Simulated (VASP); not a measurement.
# FeO2 (R-3m) in VASP: single point with PBE

Aim: the single point of FeO2 with PBE.

All numbers are computed with VASP 6.6.1; they aren't measurements. Logs are shortened: lines on timing, memory, paths and dates and some standing lists are left out, and cuts for length are marked.

## Step 1: The crystal as given

The structure is trigonal, space group R-3m (No. 166). Conventional cell: a = 2.992 Å, b = 2.992 Å, c = 14.763 Å, α = 90.00°, β = 90.00°, γ = 120.00°. Around Fe (site symmetry -3m) lie 6 O at 1.98 Å. O (site symmetry 3m) is surrounded by 3 Fe at 1.98 Å.

The cell comes from a database or a generator and needn't be the stable form of this composition.

## Step 2: Single point, PBE, collinear spin, ferromagnetic start

Input file INCAR:

```
ALGO     = Fast           # electronic algorithm
EDIFF    = 1E-6           # SCF threshold, eV
ENCUT    = 520            # plane-wave cutoff, eV
GGA      = PE             # functional
ISIF     = 2              # what is computed and relaxed
ISMEAR   = -1             # smearing method
ISPIN    = 2              # spin polarisation
LASPH    = True           # aspherical terms in the spheres
LCHARG   = False          # write CHGCAR
LMAXMIX  = 4              # l up to which the mixer works
LORBIT   = 11             # projections on sites
LREAL    = False          # projectors in reciprocal space
LWAVE    = False          # write WAVECAR
MAGMOM   = 4.5 0 0        # initial moments
NELM     = 100            # most SCF steps
PREC     = Accurate       # precision mode
SIGMA    = 0.05           # smearing width, eV
```

Input file KPOINTS:

```
k-points
0
Gamma
  10 10 10
```

Input file POSCAR:

```
FeO2
1.0
    1.4958539147      0.8636316603      4.9211385085
   -1.4958539147      0.8636316603      4.9211385085
    0.0000000000     -1.7272633207      4.9211385085
Fe O
1 2
Direct
    0.5000000000      0.5000000000      0.5000000000
    0.2320840000      0.2320840000      0.2320840000
    0.7679160000      0.7679160000      0.7679160000
```

Potentials or basis: VASP PAW PBE potentials, release 64 (Fe, O).

Run with:

```bash
$ cat potpaw_PBE.64/Fe/POTCAR potpaw_PBE.64/O/POTCAR > POTCAR
$ mpirun -np 1 vasp_std > vasp.out
```

OUTCAR:

```text
EDIFF = 1E-6
   ENCUT = 520
   GGA = PE
   ISIF = 2
   ISMEAR = -1
   ISPIN = 2
   LASPH = True
   LORBIT = 11
   LREAL = False
   NELM = 100
   PREC = Accurate

 ion  position               nearest neighbor table
   1  0.500  0.500  0.500-   2 1.98   2 1.98   3 1.98   3 1.98   2 1.98   3 1.98
   2  0.232  0.232  0.232-   1 1.98   1 1.98   1 1.98
   3  0.768  0.768  0.768-   1 1.98   1 1.98   1 1.98

  LATTYP: Found a trigonal (rhomboedric) cell.
 ALAT       =     5.2154618970
 COS(alpha) =     0.8354784447

  Lattice vectors:

 A1 = (   1.4958539147,   0.8636316603,   4.9211385085)
 A2 = (  -1.4958539147,   0.8636316603,   4.9211385085)
 A3 = (   0.0000000000,  -1.7272633207,   4.9211385085)

Analysis of symmetry for initial positions (statically):
=====================================================================
 Subroutine PRICEL returns:
 Original cell was already a primitive cell.

 Routine SETGRP: Setting up the symmetry group for a
 trigonal (rhombohedral) supercell.

 Subroutine GETGRP returns: Found 12 space group operations
 (whereof 12 operations were pure point group operations)
 out of a pool of 12 trial point group operations.

The static configuration has the point symmetry D_3d.

Analysis of symmetry for dynamics (positions and initial velocities):
=====================================================================
 Subroutine PRICEL returns:
 Original cell was already a primitive cell.

 Routine SETGRP: Setting up the symmetry group for a
 trigonal (rhombohedral) supercell.

 Subroutine GETGRP returns: Found 12 space group operations
 (whereof 12 operations were pure point group operations)
 out of a pool of 12 trial point group operations.

The dynamic configuration has the point symmetry D_3d.

Analysis of structural, dynamic, and magnetic symmetry:
=====================================================================
 Subroutine PRICEL returns:
 Original cell was already a primitive cell.

 Routine SETGRP: Setting up the symmetry group for a
 trigonal (rhombohedral) supercell.

 Subroutine GETGRP returns: Found 12 space group operations
 (whereof 12 operations were pure point group operations)
 out of a pool of 12 trial point group operations.

The overall configuration has the point symmetry D_3d.

 Subroutine INISYM returns: Found 12 space group operations
 (whereof 12 operations are pure point group operations),
 and found     1 'primitive' translations

----------------------------------------------------------------------------------------

                                     Primitive cell

  volume of cell :      38.1447

  direct lattice vectors                    reciprocal lattice vectors
     1.495853915  0.863631660  4.921138509     0.334257239  0.192983507  0.067735003
    -1.495853915  0.863631660  4.921138509    -0.334257239  0.192983507  0.067735003
     0.000000000 -1.727263321  4.921138509     0.000000000 -0.385967014  0.067735003

  length of vectors
     5.215461897  5.215461897  5.215461897     0.391865496  0.391865496  0.391865496

  position of ions in fractional coordinates (direct lattice)
     0.500000000  0.500000000  0.500000000
     0.232084000  0.232084000  0.232084000
     0.767916000  0.767916000  0.767916000

  ion indices of the primitive-cell ions
   primitive index   ion index
                 1           1
                 2           2
                 3           3

----------------------------------------------------------------------------------------

 KPOINTS: k-points

Automatic generation of k-mesh.
 Grid dimensions read from file:
 generate k-points for:   10   10   10

 Generating k-lattice:

  Cartesian coordinates                     Fractional coordinates (reciprocal lattice)
     0.033425724  0.019298351  0.006773500     0.100000000  0.000000000  0.000000000
    -0.033425724  0.019298351  0.006773500     0.000000000  0.100000000  0.000000000
     0.000000000 -0.038596701  0.006773500     0.000000000  0.000000000  0.100000000

  Length of vectors
     0.039186550  0.039186550  0.039186550

  Shift w.r.t. Gamma in fractional coordinates (k-lattice)
     0.000000000  0.000000000  0.000000000

 Subroutine IBZKPT returns following result:
 ===========================================

 Found    116 irreducible k-points:

 Following reciprocal coordinates:
            Coordinates               Weight
  0.000000  0.000000  0.000000      1.000000
  0.100000 -0.000000  0.000000      6.000000
  0.200000 -0.000000  0.000000      6.000000
  0.300000  0.000000  0.000000      6.000000
  0.400000 -0.000000  0.000000      6.000000
  0.500000  0.000000  0.000000      3.000000
[... 16 lines left out ...]
  0.300000  0.300000  0.000000      6.000000
  0.400000  0.300000  0.000000     12.000000
 [... further k-points ...]
   k-points           NKPTS =    116   k-points in BZ     NKDIM =    116   number of bands    NBANDS=     16
   number of dos      NEDOS =    301   number of ions     NIONS =      3
   total plane-waves  NPLWV =  64000
   dimension x,y,z NGX =    40 NGY =   40 NGZ =   40
   dimension x,y,z NGXF=    80 NGYF=   80 NGZF=   80
   ions per type =               1   2
   NGX,Y,Z   is equivalent  to a cutoff of  12.75, 12.75, 12.75 a.u.
   NGXF,Y,Z  is equivalent  to a cutoff of  25.50, 25.50, 25.50 a.u.
 SYSTEM =  unknown system
   PREC   = accura    normal or accurate (medium, high low for compatibility)
   ISTART =      0    job   : 0-new  1-cont  2-samecut
   ICHARG =      2    charge: 1-file 2-atom 10-const
   ISPIN  =      2    spin polarized calculation?
   LNONCOLLINEAR =      F non collinear calculations
   LSORBIT =      F    spin-orbit coupling
   LASPH  =      T    aspherical Exc in radial PAW
   ENCUT  =  520.0 eV  38.22 Ry    6.18 a.u.   9.70  9.70  9.70*2*pi/ulx,y,z
   NELM   =    100;   NELMIN=  2; NELMDL= -5     # of ELM steps
   EDIFF  = 0.1E-05   stopping-criterion for ELM
   LREAL  =      F    real-space projection
   EDIFFG = 0.1E-04   stopping-criterion for IOM
   NSW    =      0    number of steps for IOM
   IBRION =     -1    ionic relax: 0-MD 1-quasi-New 2-CG
   NFREE  =      0    steps in history (QN), initial steepest desc. (CG)
   ISIF   =      2    stress and relaxation
   ISYM   =      2    0-nonsym 1-usesym 2-fastsym
   POTIM  = 0.5000    time-step for ionic-motion
   TEBEG  =    0.0;   TEEND  =   0.0 temperature during run
   PSTRESS=    0.0 pullay stress
   NELECT =      20.0000    total number of electrons
   NUPDOWN=      -1.0000    fix difference up-down
   EMIN   =  10.00;   EMAX   =-10.00  energy-range for DOS
   EFERMI =   0.00;   METHOD = LEGACY
   ISMEAR =    -1;   SIGMA  =   0.05  broadening in eV -4-tet -1-fermi 0-gaus
   EFERMI_NEDOS =   21; number of points for ismear=-14 and -15
   IALGO  =     68    algorithm
   IMIX   =      4    mixing-type and parameters
     AMIX     =   0.40;   BMIX     =  1.00
     AMIX_MAG =   1.60;   BMIX_MAG =  1.00
  volume/ion in A,a.u.               =      12.71        85.80
  Fermi-wavevector in a.u.,A,eV,Ry     =   1.320099  2.494626 23.710362  1.742662
  Thomas-Fermi vector in A             =   2.449950
   LORBIT       =     11    0 simple, 1 ext, 2 COOP (PROOUT), +10 PAW based schemes
   GGA     = PE    functional components
   LHFCALC =     F    Hartree Fock is set to
   AEXX    =    0.0000 exact exchange contribution
   IVDW    =     0    specifies the selected vdW correction
   LEPSILON=     F    determine dielectric tensor
   LRPA    =     F    only Hartree local field effects (RPA)
 spin polarized calculation
 RMM-DIIS sequential band-by-band and
  energy-cutoff  :      520.00
  volume of cell :       38.14
 maximum number of plane-waves:      1049
   NGX = 19   NGY = 19   NGZ = 19

 number of electron      20.0000003 magnetization       1.9991484

 Free energy of the ion-electron system (eV)
  ---------------------------------------------------
  ext. energy  EPLUGINS =         0.00000000
  ---------------------------------------------------
  free energy    TOTEN  =       -21.15854939 eV

  energy without entropy =      -21.12261330  energy(sigma->0) =      -21.14058135

 E-fermi :   0.7420     XC(G=0):  -9.7617

 val. band max:        0.7407367004   @ k =  -0.2000  -0.2000   0.1000
 cond. band min:       0.7427894326   @ k =  -0.3000   0.3000   0.2000
 fundamental gap:      0.0020527322
 Fermi energy:         0.7419870588

 spin component 1

 k-point     1 :       0.0000    0.0000    0.0000
  band No.  band energies     occupation
      1     -18.4051      1.00000
      2     -16.5601      1.00000
      3      -4.8751      1.00000
      4      -4.7918      1.00000
      5      -4.7918      1.00000
      6      -1.9090      1.00000
[... 8 lines left out ...]
     15      10.1900      0.00000
     16      13.4337      0.00000
[... 419 lines left out ...]
 k-point    24 :       0.4000    0.3000    0.0000
  band No.  band energies     occupation
      1     -17.4314      1.00000
      2     -16.7960      1.00000
      3      -5.0923      1.00000
      4      -4.3727      1.00000
      5      -3.9476      1.00000
      6      -3.1570      1.00000
[... 8 lines left out ...]
     15      12.2913      0.00000
     16      14.4280      0.00000

 [... further k-points ...]

 spin component 2

 k-point     1 :       0.0000    0.0000    0.0000
  band No.  band energies     occupation
      1     -18.3189      1.00000
      2     -16.4950      1.00000
      3      -4.3019      1.00000
      4      -4.1518      1.00000
      5      -4.1518      1.00000
      6      -0.8792      1.00000
[... 8 lines left out ...]
     15      10.4809      0.00000
     16      13.7131      0.00000
[... 419 lines left out ...]
 k-point    24 :       0.4000    0.3000    0.0000
  band No.  band energies     occupation
      1     -17.3557      1.00000
      2     -16.7173      1.00000
      3      -4.5999      1.00000
      4      -4.0047      1.00000
      5      -3.4788      1.00000
      6      -2.5229      1.00000
[... 8 lines left out ...]
     15      12.7166      0.00000
     16      14.6245      0.00000

 [... further k-points ...]

------------------------ aborting loop because EDIFF is reached ----------------------------------------

  FORCE on cell =-STRESS in cart. coord.  units (eV):
  Direction    XX          YY          ZZ          XY          YZ          ZX
  --------------------------------------------------------------------------------------
  -------------------------------------------------------------------------------------
  Total       -5.4416389     -5.4416389     -2.3497894      0.0000000      0.0000000      0.0000000
  in kB     -228.5628922   -228.5628922    -98.6972271      0.0000000      0.0000000      0.0000000
  external PRESSURE =    -185.2743372 kB  Pullay stress =       0.0000000 kB

 VOLUME and BASIS-vectors are now :
 -----------------------------------------------------------------------------
  energy-cutoff  :      520.00
  volume of cell :       38.14
      direct lattice vectors                 reciprocal lattice vectors
     1.495853915  0.863631660  4.921138509     0.334257239  0.192983507  0.067735003
    -1.495853915  0.863631660  4.921138509    -0.334257239  0.192983507  0.067735003
     0.000000000 -1.727263321  4.921138509     0.000000000 -0.385967014  0.067735003

 POSITION                                       TOTAL-FORCE (eV/Angst)
 -----------------------------------------------------------------------------------
      0.00000     -0.00000      7.38171         0.000000      0.000000      0.000000
      0.00000     -0.00000      3.42635        -0.000000      0.000000     -1.232276
      0.00000     -0.00000     11.33706        -0.000000     -0.000000      1.232276
 -----------------------------------------------------------------------------------
    total drift:                                0.000000      0.000000     -0.000000

  FREE ENERGIE OF THE ION-ELECTRON SYSTEM (eV)
  ---------------------------------------------------
  free  energy   TOTEN  =       -21.1585493898 eV

  energy  without entropy=      -21.1226133050  energy(sigma->0) =      -21.14058135

 total charge

# of ion       s       p       d       tot
------------------------------------------
    1        0.392   0.582   6.014   6.988
    2        1.586   3.300   0.000   4.885
    3        1.586   3.300   0.000   4.885
--------------------------------------------------
tot          3.564   7.182   6.014  16.759

 magnetization (x)

# of ion       s       p       d       tot
------------------------------------------
    1        0.022   0.029   1.838   1.889
    2        0.003   0.033   0.000   0.036
    3        0.003   0.033   0.000   0.036
--------------------------------------------------
tot          0.027   0.095   1.838   1.961
```

Run time: 6.3 min. Hardware: 1 thread of AMD EPYC 9R14 (Zen 4), shared host; peak memory 0.32 GiB.

Results:

- Free energy: -21.1585 eV
- Pressure: -18.5 GPa
- Largest force: 1.232 eV/Å
- Band gap on the k mesh: none (metal or under the smearing width)
- Net moment: 2.00 μB per cell
- Site moments: Fe +1.89; O +0.04 μB
- Valence electrons inside the program's atomic spheres: Fe 6.99; O 4.88

Forces on the atoms (eV/Å):
```
Fe   0.000  0.000  0.000
O    0.000  0.000 -1.232
O    0.000  0.000  1.232
```

Caveat: a cell with one magnetic atom can't hold antiferromagnetic order, which such compounds often take; semilocal functionals often make such compounds metallic where correlation or magnetic order opens a gap, which also shifts bond lengths; forces of over 1 eV/Å show positions far from the minimum, so gaps and moduli don't describe the material at rest. With open d or f shells a metallic result of PBE can be an artefact of self-interaction; +U or a hybrid may open a gap.

## Step 3: For comparison

An earlier run on the cell as given: functional PBE; potentials or basis VASP PAW PBE potentials, release 64 (Fe, O); cutoff 520 eV; k mesh 10 × 10 × 10; occupations fermi-dirac, width 0.05 eV; collinear spin, ferromagnetic start; starting moments [3.0, 0.0, 0.0] μB.

- Pressure: -18.5 GPa
- Largest force: 1.231 eV/Å
- Band gap on the k mesh: none (metal or under the smearing width)
- Net moment: 2.00 μB per cell
- Site moments: Fe +1.89; O +0.04 μB
- Valence electrons inside the program's atomic spheres: Fe 6.99; O 4.88
